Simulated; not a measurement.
SiO$_{2}$: Sn on a Si site

The calculation used DFT PBE, scalar-relativistic, plane waves, PAW. (420 eV cutoff, 2×2×2 k-mesh, shifted by half a step, Gaussian smearing of 0.01 eV, collinear spin in charge +1, -1 alone)

Host crystal, relaxed:

```
CELL_PARAMETERS angstrom
5.02004 0.00000 0.00000
-2.51002 4.34748 0.00000
0.00000 0.00000 5.50947
ATOMIC_POSITIONS crystal
Si 0.52347 0.52347 0.00000
Si 0.00000 0.47653 0.66667
Si 0.47653 0.00000 0.33333
O 0.25576 0.41446 0.79457
O 0.58554 0.84130 0.12791
O 0.15870 0.74424 0.46124
O 0.41446 0.25576 0.20543
O 0.74424 0.15870 0.53876
O 0.84130 0.58554 0.87209
```

Supercell of 36 atoms, rows in host cell vectors: 1 1 -1; 1 1 1; 1 -1 0. Atoms relax at the host's cell, keeping the symmetry that the supercell leaves at the site. The cell is small, so energies carry finite-size errors of tenths of an eV. The host's Kohn–Sham gap is 5.68 eV.

Defect: Sn on a Si site, charge +1.

Command:

```bash
dft run input.yaml --threads 4 --pin off --max-ram 10240MiB --backend cpu --events-out ev --progress --plain --runs-dir out
```

The input:

```yaml
crystal:
  lattice:
    - [2.5100214627, 4.3474847016, -5.5094746217]
    - [2.5100214627, 4.3474847016, 5.5094746217]
    - [7.5300643882, -4.3474847015, 0.0]
  atoms:
    - { symbol: Sn, position: [0.7667780495, 0.7667780495, 0.0], spin: 0.2 }
    - { symbol: Si, position: [0.0074619879, 0.0074619879, 0.5] }
    - { symbol: Si, position: [0.2620992327, 0.2620992327, 0.0] }
    - { symbol: Si, position: [0.5247942009, 0.5247942009, 0.5] }
    - { symbol: Si, position: [0.0371493191, 0.6920542123, 0.2865740902] }
    - { symbol: Si, position: [0.2770541393, 0.9509665317, 0.7618045805] }
    - { symbol: Si, position: [0.5348015192, 0.2045813133, 0.2647551354] }
    - { symbol: Si, position: [0.7931214829, 0.4457127808, 0.7499521094] }
    - { symbol: Si, position: [0.9509665317, 0.2770541393, 0.2381954195] }
    - { symbol: Si, position: [0.2045813133, 0.5348015192, 0.7352448646] }
    - { symbol: Si, position: [0.4457127808, 0.7931214829, 0.2500478906] }
    - { symbol: Si, position: [0.6920542123, 0.0371493191, 0.7134259098] }
    - { symbol: O, position: [0.7875978203, 0.5260720203, 0.9231757379], spin: 0.2 }
    - { symbol: O, position: [0.0239604667, 0.7988687292, 0.4486301682] }
    - { symbol: O, position: [0.2713958214, 0.0647440609, 0.9209636226] }
    - { symbol: O, position: [0.5310151425, 0.3283385941, 0.4186960745] }
    - { symbol: O, position: [0.2924904792, 0.4218734944, 0.8721863838] }
    - { symbol: O, position: [0.5615631028, 0.68453761, 0.3726418686] }
    - { symbol: O, position: [0.8138286082, 0.9435936964, 0.8400933493], spin: 0.2 }
    - { symbol: O, position: [0.0491251474, 0.1571125019, 0.364776342] }
    - { symbol: O, position: [1.0023803926, 0.4437304162, 0.6942909351] }
    - { symbol: O, position: [0.2469382007, 0.6861726141, 0.240913188] }
    - { symbol: O, position: [0.4851663565, 0.9455559634, 0.7020020441] }
    - { symbol: O, position: [0.7431723831, 0.1941916081, 0.2078501932] }
    - { symbol: O, position: [0.0647440609, 0.2713958214, 0.0790363774] }
    - { symbol: O, position: [0.3283385941, 0.5310151425, 0.5813039255] }
    - { symbol: O, position: [0.5260720203, 0.7875978203, 0.0768242621], spin: 0.2 }
    - { symbol: O, position: [0.7988687292, 0.0239604667, 0.5513698318] }
    - { symbol: O, position: [0.9455559634, 0.4851663565, 0.2979979559] }
    - { symbol: O, position: [0.1941916081, 0.7431723831, 0.7921498068] }
    - { symbol: O, position: [0.4437304162, 1.0023803926, 0.3057090649] }
    - { symbol: O, position: [0.6861726141, 0.2469382007, 0.759086812] }
    - { symbol: O, position: [0.9435936964, 0.8138286082, 0.1599066507], spin: 0.2 }
    - { symbol: O, position: [0.1571125019, 0.0491251474, 0.635223658] }
    - { symbol: O, position: [0.4218734944, 0.2924904792, 0.1278136162] }
    - { symbol: O, position: [0.68453761, 0.5615631028, 0.6273581314] }
  host:
    lattice:
      - [5.0200429255, 0.0, 0.0]
      - [-2.5100214628, 4.3474847015, 0.0]
      - [0.0, 0.0, 5.5094746217]
    atoms:
      - { symbol: Si, position: [0.5234748573, 0.5234748573, 0.0] }
      - { symbol: Si, position: [0.0, 0.4765251427, 0.6666666667] }
      - { symbol: Si, position: [0.4765251427, 0.0, 0.3333333333] }
      - { symbol: O, position: [0.2557642082, 0.4144596219, 0.7945742551] }
      - { symbol: O, position: [0.5855403781, 0.8413045863, 0.1279075884] }
      - { symbol: O, position: [0.1586954137, 0.7442357918, 0.4612409217] }
      - { symbol: O, position: [0.4144596219, 0.2557642082, 0.2054257449] }
      - { symbol: O, position: [0.7442357918, 0.1586954137, 0.5387590783] }
      - { symbol: O, position: [0.8413045863, 0.5855403781, 0.8720924116] }
total_charge: 1
basis:
  ecutwfc: 420
  xc_grid: 2
kpoints:
  mp_grid: { grid: [2, 2, 2], shift: [0.5, 0.5, 0.5] }
hamiltonian:
  xc: pbe
scf:
  occupations: { method: gaussian, width: 0.01 }
output:
  forces: true
  stress: false
  eigenvalues: true
  populations: true
  charged_corrections:
    defect_position: [0.76173743, 0.76173743, 0.0]
    epsilon: [[4.5605, 0.0, 0.0], [0.0, 4.5605, 0.0], [0.0, 0.0, 4.7897]]
  write_density: true
  write_potential: true
  elf: true
  volumetric_format: npy
magnetization:
  spin_polarized: true
relax:
  adjacent_minimum: "off"
  f_tol: 0.025
  max_steps: 45
```

From the output:

```
Warning: RAYON_NUM_THREADS=4 ignored (pool sized by the plan → 4); use --threads N
Crystal: 36 atoms, lattice volume = 480.967 Å³
Basis set: ecut = 420 eV, 9411 PW (Γ), exchange–correlation on 100×100×120 points (8 copies of the dense FFT grid, shifted against one another)
Bands: 137, of which v1, the nominal top of the filled ones, is band 101 counted from 1 (100 counted from 0)
Symmetry: 2 space group operations
Space group: C2 (ITA 5), of the structure as read, at distance tolerance 7.8e-5 Å
k-points: 3 of 8 (time reversal used)
relax step   1: F+E_penalty+E_count = -26674.76542318 eV  Δ(F+E_penalty+E_count) = +0.000e0 eV  max|allowed force component| = 3.455e-1 eV/Å  Δτ_max = 0.0000 Å
relax step   2: F+E_penalty+E_count = -26674.77043425 eV  Δ(F+E_penalty+E_count) = -5.011e-3 eV  max|allowed force component| = 2.631e-1 eV/Å  Δτ_max = 0.0052 Å
relax step   3: F+E_penalty+E_count = -26674.77731592 eV  Δ(F+E_penalty+E_count) = -6.882e-3 eV  max|allowed force component| = 8.464e-2 eV/Å  Δτ_max = 0.0138 Å
relax step   4: F+E_penalty+E_count = -26674.77902537 eV  Δ(F+E_penalty+E_count) = -1.709e-3 eV  max|allowed force component| = 6.217e-2 eV/Å  Δτ_max = 0.0270 Å
relax step   5: F+E_penalty+E_count = -26674.77951498 eV  Δ(F+E_penalty+E_count) = -4.896e-4 eV  max|allowed force component| = 2.335e-2 eV/Å  Δτ_max = 0.0068 Å
SCF converged after 13 iterations
Free energy (F): -26674.779515 eV
E sigma→0 (E₀):  -26674.778894 eV
Fermi energy:    2.336264 eV
```

The relaxation gained 0.01 eV in 5 steps. Time: 2.2 min on 4 threads of Intel(R) Xeon(R) Platinum 8259CL CPU @ 2.50GHz (Skylake/Cascade Lake), on a shared host, peak memory 1.7 GiB.